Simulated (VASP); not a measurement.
The system is NbB2.

```
Nb B
1.0
     3.08600    0.00000    0.00000
    -1.54300    2.67255    0.00000
     0.00000    0.00000    3.30600
Nb B
1 2
Direct
  0.00000 0.00000 0.00000
  0.66667 0.33333 0.50000
  0.33333 0.66667 0.50000
```

| Property | Result |
| --- | --- |
| Program | VASP 6.6.1 |
| Task | single point |
| Functional | PBE |
| Potentials or basis | VASP PAW PBE potentials, release 64 (Nb_sv, B) |
| Cutoff | 520 eV |
| k mesh | 10 × 10 × 8 |
| Occupations | fermi-dirac, width 0.05 eV |
| Spin | no spin polarisation |

On this cell: pressure 6.0 GPa; largest force under 0.003 eV/Å; band gap on the k mesh none (metal or under the smearing width).

The same run follows on a disturbed copy (atoms moved at random, drawn with an rms of 0.05 Å):

```
Nb B
1.0
     3.08600    0.00000    0.00000
    -1.54300    2.67255    0.00000
     0.00000    0.00000    3.30600
Nb B
1 2
Direct
  0.99811 0.99417 0.01043
  0.66036 0.33009 0.49481
  0.34040 0.65553 0.51806
```

Task: What does the disturbed cell give?

Result: The energy (extrapolated to zero smearing) moves by +13.8 meV/atom; pressure 6.6 GPa; largest force 0.937 eV/Å; band gap on the k mesh none (metal or under the smearing width).

Forces in eV/Å, atoms in the order of the input:
```
Nb   0.104 -0.039 -0.207
B    0.683 -0.300  0.568
B   -0.787  0.340 -0.360
```

Stress tensor (GPa, compression positive):
```
 7.03 -0.16  0.10
-0.16  6.77 -0.03
 0.10 -0.03  5.85
```

Time and hardware: of two timed runs behind this (PBE single point; inputs of 3 atoms), the shorter took 16 s of wall time and the longer 89 s, on one MPI rank of Intel Xeon Platinum 8488C (Sapphire Rapids). Launch command: `mpirun -np 1 vasp_std > vasp.out`. The hosts were shared with other jobs, which can slow a run.
